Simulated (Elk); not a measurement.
CaF2 (Fluorite):

```
Ca F
1.0
     0.00000    2.73100    2.73100
     2.73100    0.00000    2.73100
     2.73100    2.73100    0.00000
Ca F
1 2
Direct
  0.00000 0.00000 0.00000
  0.75000 0.75000 0.75000
  0.25000 0.25000 0.25000
```

Base run:

```yaml
Program: Elk 11.2.3 (patched build)
Functional: PBEsol
Potentials_or_basis: APW+lo
rgkmax: 8
k_mesh: 8 × 8 × 8
Occupations: fermi-dirac, width 0.05 eV
Spin: no spin polarisation
```

Its results: band gap on the k mesh 7.11 eV, indirect (least direct gap 7.37 eV).

Question: The run is repeated on the same cell with these changes: functional from PBEsol to TB-mBJ. What comes out?

Answer: Band gap on the k mesh 10.18 eV, direct.

Caveats: this is a model potential without an energy functional, so only levels have meaning (some runs).

Wall times with 3 atoms in the input: PBEsol band structure, 6.3 s; TB-mBJ band structure, 23 s. They ran on 8 threads of Arm Neoverse V2. The times give a sense of scale, and aren't a controlled comparison. The hosts were shared, so the times are rough.
